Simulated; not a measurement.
# TiPd: course of a relaxation

These are results of DFT PBEsol, scalar-relativistic, plane waves, PAW, not measurements. Run with 420 eV cutoff, 16×16×12 k-mesh, Gaussian smearing of 0.10 eV, no spin polarisation.

What was changed: biaxial strain in the a-b plane, c and atoms relaxed: +4.0 %.

Input:

```yaml
crystal:
  lattice:
    - [2.9040936377, 0.0, 0.0]
    - [0.0, 2.9040936377, 0.0]
    - [0.0, 0.0, 3.7416813086]
  atoms:
    - { symbol: Ti, position: [0.0, 0.0, 0.0] }
    - { symbol: Pd, position: [0.5, 0.5, 0.5] }
basis:
  ecutwfc: 420
kpoints:
  mp_grid: { grid: [16, 16, 12] }
hamiltonian:
  xc: pbesol
scf:
  occupations: { method: gaussian, width: 0.1 }
output:
  forces: true
  stress: true
  eigenvalues: true
relax:
  adjacent_minimum: "off"
  f_tol: 0.008
  max_steps: 40
  cell: { stress_tol: 0.05, fix: [a, b, gamma] }
```

F is the free energy. Steps run on the plane waves of an earlier cell, but the last one, and at times one on the way, on a freshly chosen basis, so a repeated geometry can differ a little in energy. The held parts of the cell keep their stress, so P needn't end at zero.

Steps:

```
step F − F(1) (eV) largest force component (eV/Å) V (Å³/atom) P (GPa)
   1         0.0000                           0.000       15.778    -7.53
   2        -0.0079                           0.000       15.311    -2.46
   3        -0.0095                           0.000       15.452    -4.09
   4        -0.0094                           0.000       15.452    -4.08
```

Relaxed structure:

```yaml
crystal:
  lattice:
    - [2.90409, 0.00000, 0.00000]
    - [0.00000, 2.90409, 0.00000]
    - [0.00000, 0.00000, 3.66421]
  atoms:
    - { symbol: Ti, position: [0.00000, 0.00000, 0.00000] }
    - { symbol: Pd, position: [0.50000, 0.50000, 0.50000] }
```

Symmetry: P4/mmm, No. 123, tetragonal system. Conventional cell: a = 2.904 Å, b = 2.904 Å, c = 3.664 Å, α = 90.00°, β = 90.00°, γ = 90.00°. Around Ti (site symmetry 4/mmm) lie 8 Pd at 2.75 Å and 4 Ti at 2.90 Å. Pd (site symmetry 4/mmm) has 8 Ti at 2.75 Å and 4 Pd at 2.90 Å as nearest neighbours.

The run converged. The run took about 21 core-seconds.